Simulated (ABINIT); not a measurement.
Crystal: HfS2.

```
Hf S
1.0
     3.63966    0.00000    0.00000
    -1.81983    3.15204    0.00000
     0.00000    0.00000    6.05556
Hf S
1 2
Direct
  0.00000 0.00000 0.00000
  0.33333 0.66667 0.23605
  0.66667 0.33333 0.76395
```

The cell is a database's computed one.

Base run:

```yaml
Program: ABINIT 10.8.3 (patched build)
Functional: RPBE
Potentials_or_basis: JTH PAW PBE v2.0
Cutoff: 653 eV
k_mesh: 8 × 8 × 5
Occupations: fermi-dirac, width 0.05 eV
Spin: no spin polarisation
```

Its results: band gap on the k mesh 1.29 eV, indirect (least direct gap 2.00 eV); pressure 3.7 GPa; largest force 0.266 eV/Å.

Problem. After a change of settings the same cell gave: band gap on the k mesh 1.22 eV, indirect (least direct gap 1.93 eV); pressure 1.5 GPa; largest force 0.164 eV/Å. Which change was it?
A. functional from RPBE to PBE
B. functional from RPBE to revPBE
C. functional from RPBE to WC
D. functional from RPBE to PBEsol

Solution. A.

PBE binds more tightly than RPBE, so the same cell stands under less pressure.

Caveats: spin-orbit coupling is left out, which moves the levels of the heavy elements; an odd mesh through Γ misses points on the zone boundary, where band edges often lie; this functional lacks dispersion, which binds the layers, so the pressure and a relaxed spacing across them are unreliable; the PAW data sets were made with another functional, which shifts forces and pressure a little (some runs).

Time and hardware: 9 timed runs behind this (inputs of 3 atoms) needed 55 to 64 s of wall time each (median 57 s), on one thread of Arm Neoverse V2. For example: PBE single point, 55 s; revPBE single point, 57 s; RPBE single point, 57 s; WC single point, 58 s; PBEsol single point, 64 s. Launch command: `abinit run.abi > log 2>&1`. Each time covers all that its run computed. The hosts were shared, so the times are rough.
